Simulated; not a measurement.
**W$_{2}$C: relaxed-ion elastic tensor**

Computed with DFT PBE, scalar-relativistic, plane waves, PAW. Plane waves to 420 eV; Γ-centred k mesh 8×8×12; Fermi-Dirac smearing of 0.15 eV. No spin polarisation.

Equilibrium structure at this level:
```
CELL_PARAMETERS angstrom
4.72100 0.00000 0.00000
0.00000 5.28115 0.00000
0.00000 0.00000 3.03305
ATOMIC_POSITIONS crystal
W 0.25903 0.15888 0.50000
W 0.75903 0.34112 0.00000
W 0.24097 0.65888 0.00000
W 0.74097 0.84112 0.50000
C 0.00000 0.00000 0.00000
C 0.50000 0.50000 0.50000
```

It was relaxed at this level from a Materials Project cell. In a metal, frequencies and elastic constants depend on the k mesh and the smearing, soft modes and shear constants most. Spin–orbit coupling is left out, which matters for heavy elements.

(1) Give the relaxed-ion elastic constants (GPa, Voigt order xx yy zz yz xz xy, on the Cartesian axes of the cell above).

(2) Is the crystal stable against homogeneous strain?

(3) And the moduli of a polycrystal (Hill averages)?

Answers

(1)
```
524.5 261.9 244.7   0.0   0.0   0.0
261.9 544.2 192.5   0.0   0.0   0.0
244.6 192.4 526.6   0.0   0.0   0.0
  0.0   0.0   0.0 171.0   0.0   0.0
  0.0   0.0   0.0   0.0 173.9   0.0
  0.0   0.0   0.0   0.0   0.0 219.7
```

(2) Yes: the least eigenvalue of the tensor is 171.0 GPa.

(3) B = 332 GPa, G = 170 GPa, E = 436 GPa, ν = 0.28.

Timing: the PBE elastic-constant run behind this (6 atoms in its input) needed 18 min of wall time on one thread of Intel Xeon 6975P-C (Granite Rapids), with a peak memory of 0.99 GiB. The command was `dft run input.yaml --threads 1 --pin off --max-ram 2560MiB --backend cpu --events-out ev --progress --plain --runs-dir out`. The host was shared with other jobs. The program was a development build.
